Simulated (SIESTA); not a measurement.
# AlRh under changes of volume

One of the cells (13.196 Å³/atom); the others are scaled copies at fixed shape and fractional positions:

```
Rh Al
1.0
     2.97732    0.00000    0.00000
     0.00000    2.97732    0.00000
     0.00000    0.00000    2.97732
Rh Al
1 1
Direct
  0.50000 0.50000 0.50000
  0.00000 0.00000 0.00000
```

The cell comes from a database or a generator and needn't be the stable form of this composition.

* Program: SIESTA 5.4.2
* Functional: PBEsol
* Potentials or basis: PseudoDojo 0.4 standard (PBEsol files)
* Basis: DZP (energy shift 0.003 Ry; two zetas on semicore shells)
* Grid cutoff: 800 Ry
* Energy shift: 0.003 Ry
* k mesh: 9 × 9 × 9
* Occupations: fermi-dirac, width 0.05 eV
* Spin: no spin polarisation

| volume (Å³/atom) | energy over the lowest point (meV/atom) | pressure (GPa) |
| --- | --- | --- |
| 12.404 | ? | ? |
| 12.668 | 15.02 | 9.6 |
| 12.932 | 3.56 | 4.5 |
| 13.196 | 0.00 | 0.0 |
| 13.460 | 3.51 | -4.1 |
| 13.724 | 13.29 | -7.7 |
| 13.988 | 28.75 | -10.9 |

Problem. What does the run at 12.404 Å³/atom give?

Solution. Energy over the lowest point 35.26 meV/atom; pressure 15.2 GPa.

Worked out: A Birch-Murnaghan fit of order 3 (a polynomial in V^(-2/3)) to the other rows has its minimum at 13.19 Å³/atom with B0 = V·E''(V) = 214 GPa and B' = 4.6. It gives 35.31 meV/atom at 12.404 Å³/atom, against the run's 35.26, and -dE/dV = 15.2 GPa, against 15.2.

Energies are extrapolated to zero smearing.

Caveats: the basis of atomic orbitals isn't converged, which shifts pressures, moduli and gaps.

Cost: 7 timed runs behind this (PBEsol single point; inputs of 2 atoms) needed 1.8 to 2.3 min of wall time each (median 2.1 min), on one thread of Arm Neoverse V1. Launch command of the longest: `siesta AlRh.fdf > AlRh.out 2>&1`. The hosts were shared with other jobs, which can slow a run.
